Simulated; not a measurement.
**LaSi2Pt2: pressure against volume**

A database entry relaxed whole under r2SCAN (I4/mmm):

```yaml
crystal:
  lattice:
    - [-2.14505, 2.14505, 4.98420]
    - [2.14505, -2.14505, 4.98420]
    - [2.14505, 2.14505, -4.98420]
  atoms:
    - { symbol: La, position: [0.00000, 0.00000, 0.00000] }
    - { symbol: Si, position: [0.37589, 0.37589, 0.00000] }
    - { symbol: Si, position: [0.62411, 0.62411, 0.00000] }
    - { symbol: Pt, position: [0.75000, 0.25000, 0.50000] }
    - { symbol: Pt, position: [0.25000, 0.75000, 0.50000] }
```

The cell was scaled uniformly, its shape held, and the atoms relaxed at each volume with plane-wave PAW DFT (r2SCAN, 500 eV, 11×11×11 Γ-centred mesh, fermi-dirac occupations of width 0.100 eV; no spin, no spin-orbit coupling). One row is withheld.

```json
{"volume (Å³/atom)": "17.246", "energy over the lowest (meV/atom)": "32.3", "pressure (GPa)": "10.07"}
{"volume (Å³/atom)": "17.613", "energy over the lowest (meV/atom)": "13.7", "pressure (GPa)": "6.30"}
{"volume (Å³/atom)": "17.980", "energy over the lowest (meV/atom)": "3.3", "pressure (GPa)": "2.97"}
{"volume (Å³/atom)": "18.347", "energy over the lowest (meV/atom)": "0.0", "pressure (GPa)": "0.02"}
{"volume (Å³/atom)": "18.714", "energy over the lowest (meV/atom)": "?", "pressure (GPa)": "?"}
{"volume (Å³/atom)": "19.081", "energy over the lowest (meV/atom)": "11.6", "pressure (GPa)": "-4.79"}
{"volume (Å³/atom)": "19.448", "energy over the lowest (meV/atom)": "24.9", "pressure (GPa)": "-6.73"}
```

**Question.** Fit the pressures of the other rows to the third-order Birch-Murnaghan form.

**Answer.** With f = [(V₀/V)^(2/3) − 1]/2 and P = 3B₀f(1 + 2f)^(5/2)[1 + 3(B₀′ − 4)f/2], least squares gives V₀ = 18.35 Å³ an atom, B₀ = 137 GPa and B₀′ = 5.6; the rows miss the fit by 0.02 GPa. The slope of the energies differs from these pressures by 0.06 GPa, since they are taken to zero smearing while pressures follow the free energy.

**Question.** What does the withheld row hold?

**Answer.** The fit gives -2.53 GPa at 18.714 Å³; the run gave -2.55 GPa and 3.0 meV an atom.

Caveats: the shape of the cell was held, so B₀ is an upper bound where the axes differ in stiffness; 0 K, fixed nuclei; the symmetry was kept, and this need not be the phase that is stable at 0 K; one mesh for all volumes; pressure is positive in compression.

Timing: 8 timed runs behind this (inputs of 5 atoms) took 81 s to 2.5 min of wall time each (median 2.1 min), on 2 threads of Intel Xeon Platinum 8259CL (Skylake/Cascade Lake). Launch command: `dft run input.yaml --threads 2 --pin off --max-ram 5632MiB --backend cpu --events-out ev --progress --plain --runs-dir out`. The hosts were shared, so the times are rough. The program was a development build.
